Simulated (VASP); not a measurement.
Here is a VASP 6.6.1 calculation.

File POSCAR:

```
SrTe
1.0
    4.0879160000      0.0000000000      0.0000000000
    0.0000000000      4.0879160000      0.0000000000
    0.0000000000      0.0000000000      4.0879160000
Te Sr
1 1
Direct
    0.5000000000      0.5000000000      0.5000000000
    0.0000000000      0.0000000000      0.0000000000
```

File INCAR.step1:

```
SYSTEM = SrTe
PREC = Accurate
ENCUT = 520
EDIFF = 1E-5
ISMEAR = 0
SIGMA = 0.02
LREAL = .FALSE.
LASPH = .TRUE.
NELM = 80
ALGO = Normal
ISIF = 2
LWAVE = .TRUE.
LCHARG = .FALSE.
GGA = PE
```

Contents of INCAR.step2:

```
SYSTEM = SrTe
PREC = Accurate
ENCUT = 520
EDIFF = 1E-7
ISMEAR = 0
SIGMA = 0.02
LREAL = .FALSE.
LASPH = .TRUE.
NELM = 80
ALGO = Normal
ISIF = 2
LWAVE = .FALSE.
LCHARG = .FALSE.
METAGGA = MBJ
ISTART = 1
```

KPOINTS

```
Automatic mesh
0
G
  6 6 6
  0 0 0
```

The input KPOINTS_OPT:

```
path GXMGRX,MR
20
line-mode
reciprocal
 0.0000000000  0.0000000000  0.0000000000  G
 0.0000000000  0.5000000000  0.0000000000  X

 0.0000000000  0.5000000000  0.0000000000  X
 0.5000000000  0.5000000000  0.0000000000  M

 0.5000000000  0.5000000000  0.0000000000  M
 0.0000000000  0.0000000000  0.0000000000  G

 0.0000000000  0.0000000000  0.0000000000  G
 0.5000000000  0.5000000000  0.5000000000  R

 0.5000000000  0.5000000000  0.5000000000  R
 0.0000000000  0.5000000000  0.0000000000  X

 0.5000000000  0.5000000000  0.0000000000  M
 0.5000000000  0.5000000000  0.5000000000  R
```

Potentials or basis: VASP PAW PBE potentials, release 64 (Te, Sr_sv).

Launch:

```sh
$ cat potpaw_PBE.64/Te/POTCAR potpaw_PBE.64/Sr_sv/POTCAR > POTCAR
$ cp INCAR.step1 INCAR
$ mpirun -np 1 vasp_std > vasp.out
$ cp INCAR.step2 INCAR
$ mpirun -np 1 vasp_std > vasp.out
```

Q: Predict the band gap along the path.

A: 1.24 eV, direct.

Q: Predict the band gap on the k mesh.

A: 1.24 eV, direct.

Levels at the corners of the path, in eV from the valence-band top:
| point | band 6 | band 7 | band 8 | band 9 | band 10 | band 11 |
| --- | --- | --- | --- | --- | --- | --- |
| Γ | -0.67 | -0.67 | -0.67 | 1.58 | 1.58 | 2.74 |
| X | -3.94 | -0.88 | -0.88 | 2.57 | 4.98 | 5.03 |
| X | -3.94 | -0.88 | -0.88 | 2.57 | 4.98 | 5.03 |
| M | -2.82 | -2.82 | 0.00 | 1.24 | 3.23 | 3.27 |
| M | -2.82 | -2.82 | 0.00 | 1.24 | 3.23 | 3.27 |
| Γ | -0.67 | -0.67 | -0.67 | 1.58 | 1.58 | 2.74 |
| Γ | -0.67 | -0.67 | -0.67 | 1.58 | 1.58 | 2.74 |
| R | -3.10 | -3.10 | -3.10 | 4.03 | 4.03 | 4.03 |
| R | -3.10 | -3.10 | -3.10 | 4.03 | 4.03 | 4.03 |
| X | -3.94 | -0.88 | -0.88 | 2.57 | 4.98 | 5.03 |
| M | -2.82 | -2.82 | 0.00 | 1.24 | 3.23 | 3.27 |
| R | -3.10 | -3.10 | -3.10 | 4.03 | 4.03 | 4.03 |

Caveat: spin-orbit coupling is left out, which moves the levels of the heavy elements.

Run time: the TB-mBJ band structure behind this (2 atoms in its input) needed 77 s on one MPI rank of Intel Xeon 6975P-C (Granite Rapids). The host was shared with other jobs, which can slow a run.
